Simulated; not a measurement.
## YAu: a sublattice moved along a line

The calculation used an electronic-structure code, DFT PBEsol, scalar-relativistic, plane waves, PAW. Settings: plane waves to 420 eV, k-mesh 14×14×14 (Γ-centred), Gaussian smearing 0.15 eV. Spin–orbit coupling is left out, which can shift energies with elements as heavy as these. No spin polarisation. Energies are free energies at this smearing, counted from the undisturbed cell; pressure is positive in compression.

Reference structure (as given, not relaxed at this level; it stands at -0.6 GPa, and it needn't be the usual structure):

```
Y Au
1.0
     3.55900    0.00000    0.00000
     0.00000    3.55900    0.00000
     0.00000    0.00000    3.55900
Y Au
1 1
Direct
  0.50000 0.50000 0.50000
  0.00000 0.00000 0.00000
```

Every Au atom is moved by x along the Cartesian unit vector (0.577, 0.577, 0.577); the cell and all other atoms stay fixed. The cell is metallic on the mesh throughout.

```
  x (Å)  ΔE (meV/cell) force along x on the moved atoms (eV/Å) pressure (GPa)
-0.3000          117.2                                     0.89             1.6
-0.1500           26.5                                     0.36            -0.1
 0.0000            0.0                                     0.00            -0.6
 0.0375            1.6                                    -0.09            -0.6
 0.0750            6.5                                    -0.17            -0.5
 0.1125           14.7                                    -0.27            -0.3
 0.1875           42.2                                    -0.47             0.2
 0.2250           62.2                                    -0.59             0.6
 0.2625           87.0                                    -0.73             1.1
```

By symmetry 0.3000 repeats -0.3000, -0.2250 repeats 0.2250, 0.1500 repeats -0.1500, -0.0750 repeats 0.0750 in energy, with the opposite slope along the path.

Time and hardware: 9 of the runs behind this (PBEsol single point; inputs of 2 atoms) took 6.7 to 29 s of wall time each (median 19 s), on one thread of Arm Neoverse V1. Launch command: `dft run input.yaml --threads 1 --pin off --max-ram 2560MiB --backend cpu --events-out ev --progress --plain --runs-dir out`. The hosts were shared with other jobs. The program was a development build.
